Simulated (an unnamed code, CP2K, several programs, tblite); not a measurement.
Energy against volume for a 7-atom cell of ZnGa2S4 (I-42m) from a materials database, at fixed shape and fractional coordinates, computed by several methods (PBE and r2SCAN, where shown, with plane waves in the unnamed code); the cell shown is that of r2SCAN. With free coordinates or axes held, a curve is too stiff, and on another method's shape its minimum isn't the method's own volume. It is tetragonal, I-42m (No. 121); conventional cell a = 5.192 Å, c = 10.798 Å, 20.79 Å³ an atom. Zn has 4 S at 2.33 Å; Ga has 4 S at 2.29 Å; S has 2 Ga at 2.29 Å and 1 Zn at 2.33 Å. No spin polarisation and no zero-point or thermal motion. Energies count from each curve's lowest point; fits are third-order Birch-Murnaghan.

```cif
data_structure
_symmetry_space_group_name_H-M 'P 1'
_symmetry_Int_Tables_number 1
_cell_length_a 6.5289
_cell_length_b 6.5289
_cell_length_c 6.5289
_cell_angle_alpha 133.144
_cell_angle_beta 133.144
_cell_angle_gamma 68.427
_cell_volume 145.52
loop_
_atom_site_label
_atom_site_type_symbol
_atom_site_fract_x
_atom_site_fract_y
_atom_site_fract_z
_atom_site_occupancy
Zn1 Zn 0.50000 0.50000 0.00000 1
Ga1 Ga 0.75000 0.25000 0.50000 1
Ga2 Ga 0.25000 0.75000 0.50000 1
S1 S 0.11617 0.11617 0.47829 1
S2 S 0.36211 0.88383 0.00000 1
S3 S 0.63789 0.63789 0.52171 1
S4 S 0.88383 0.36211 0.00000 1
```

**Question.** PBE/SZV (CP2K), on the shape of the cell shown, gives

| V (Å³/atom) | E (meV/atom) |
| --- | --- |
| 18.294 | 136.94 |
| 19.542 | 38.12 |
| 20.789 | 0.00 |
| 22.037 | 5.89 |
| 23.284 | 46.37 |

What equilibrium volume and bulk modulus follow?

**Answer.** V₀ = 21.20 Å³ an atom and B₀ = 89 GPa.

PBE/DZVP (CP2K), on the shape of the cell shown:
```csv
V (Å³/atom),E (meV/atom)
18.294,140.36
19.542,45.70
20.789,3.84
22.037,0.00
23.284,26.36
```
V₀ = 21.52 Å³ an atom and B₀ = 73 GPa.

**Question.** GFN2-xTB (tblite), on the shape of the cell shown, as a cluster of 56 atoms at the zone centre, gives
```tsv
V (Å³/atom)	E (meV/atom)
18.294	166.46
19.542	69.95
20.789	18.41
22.037	0.00
23.284	6.32
```
What equilibrium volume and bulk modulus follow?

**Answer.** V₀ = 22.29 Å³ an atom and B₀ = 53 GPa.

**Question.** GFN1-xTB (tblite), on the shape of the cell shown, as a cluster of 56 atoms at the zone centre, gives
```tsv
V (Å³/atom)	E (meV/atom)
18.294	176.32
19.542	65.41
20.789	12.30
22.037	0.00
23.284	16.96
```
What equilibrium volume and bulk modulus follow?

**Answer.** V₀ = 21.87 Å³ an atom and B₀ = 68 GPa.

**Question.** PBE, on the shape of its own relaxed cell, gives

| V (Å³/atom) | E (meV/atom) |
| --- | --- |
| 20.184 | 18.53 |
| 20.828 | 4.37 |
| 21.472 | 0.00 |
| 22.116 | 3.94 |
| 22.760 | 14.91 |

What equilibrium volume and bulk modulus follow?

**Answer.** V₀ = 21.47 Å³ an atom and B₀ = 69 GPa.

Wall time of the runs, where recorded: PBE single point in the unnamed code (5 runs, 7 atoms), 8.7 to 9.6 s each on 2 threads. They ran on Arm Neoverse V1. Each time covers all that its run computed. The hosts were shared with other jobs. The unnamed code was a development build.
